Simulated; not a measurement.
The system is LuSb.

```xyz
2
Lattice="0.0000 3.0393 3.0393 3.0393 0.0000 3.0393 3.0393 3.0393 0.0000" Properties=species:S:1:pos:R:3 pbc="T T T"
Lu    0.0000    0.0000    0.0000
Sb    3.0393    3.0393    3.0393
```

The cell is a database's computed one.

Base run:

| Property | Result |
| --- | --- |
| Program | unnamed code |
| Functional | BLYP |
| Potentials or basis | built-in PAW |
| Cutoff | 420 eV (not typed: the program's choice for these potentials) |
| k mesh | 8 × 8 × 8 |
| Occupations | fermi-dirac, width 0.05 eV |
| Spin | no spin polarisation |

Its results: band gap on the k mesh none (metal or under the smearing width); pressure 3.7 GPa.

Question: The run is repeated on the same cell with these changes: functional from BLYP to revPBE. What comes out?

Answer: Band gap on the k mesh none (metal or under the smearing width); pressure 1.9 GPa.

Caveats: spin-orbit coupling is left out, which moves the levels of the heavy elements; the PAW data sets come from PBE, with cores solved anew for the run's functional, which leaves a small shift of forces and pressure.

Wall time of the runs with 2 atoms in the input: revPBE band structure, 2.3 s; BLYP band structure, 2.6 s. They ran on 2 threads of Intel Xeon Platinum 8488C (Sapphire Rapids). Each time covers all that its run computed. The hosts were shared, and the program was a development build.
